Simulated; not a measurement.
Runs of the program on TlCl. It takes space group Pm-3m (No. 221, cubic). Conventional cell: a = 3.834 Å, b = 3.834 Å, c = 3.834 Å, α = 90.00°, β = 90.00°, γ = 90.00°. Around Tl (site symmetry m-3m) lie 8 Cl at 3.32 Å. Around Cl (site symmetry m-3m) lie 8 Tl at 3.32 Å.

```csv
task,level,spin,cell,k mesh,points for each segment of the path,gap on the mesh (eV),pressure (GPa),relaxed volume (Å³/atom)
band structure,PBEsol,off,as given,7 × 7 × 7,14,-,-1.4,-
band structure,LDA,off,as given,7 × 7 × 7,14,-,-3.2,-
relaxation of cell and atoms,LDA,off,relaxed,7 × 7 × 7,-,(b),0.0,25.20
relaxation of cell and atoms,PBEsol,off,relaxed,7 × 7 × 7,-,2.35,0.0,26.77
band structure,LDA,"SOC, no magnetisation",as given,5 × 5 × 5,14,-,(a),-
```

Alike in all rows: potentials or basis built-in PAW; cutoff (eV) 420; smearing fermi-dirac 0.05 eV.

Estimate the missing entries.

(a) -3.4; (b) 2.22.

Caveats: the PAW data sets come from PBE, with cores solved anew for the run's functional, which leaves a small shift of forces and pressure; spin-orbit coupling is left out, which moves the levels of the heavy elements (some runs); odd divisions of the mesh miss points on the zone boundary, where band edges often lie, so the gap on the mesh can be too wide (some runs); the plane-wave basis is chosen anew once the cell has moved, so the energies of steps on either side of that aren't comparable (some runs); spin-orbit coupling is left out, which as a rule narrows the gap of such compounds by several tenths of an eV (some runs); the volume moved by -11 % from the deposited cell, more than functionals usually miss (some runs).

A k mesh can miss the band edges, and rows without SOC leave out spin-orbit coupling on Tl.

Runs at the PBE level aren't shown here.

Wall-clock times with 2 atoms in the input: PBEsol band structure, 1.4 s; LDA band structure, 1.7 s; LDA cell relaxation, 2 s; PBEsol cell relaxation, 2.3 s; LDA band structure with spin-orbit coupling, 6.6 s. They ran on 2 threads of Arm Neoverse V2. Launch command: `dft run input.yaml --threads 2 --pin off --max-ram 5632MiB --backend cpu --events-out ev --progress --plain --runs-dir out`. This isn't a like-for-like benchmark. The hosts were shared, and the program was a development build.
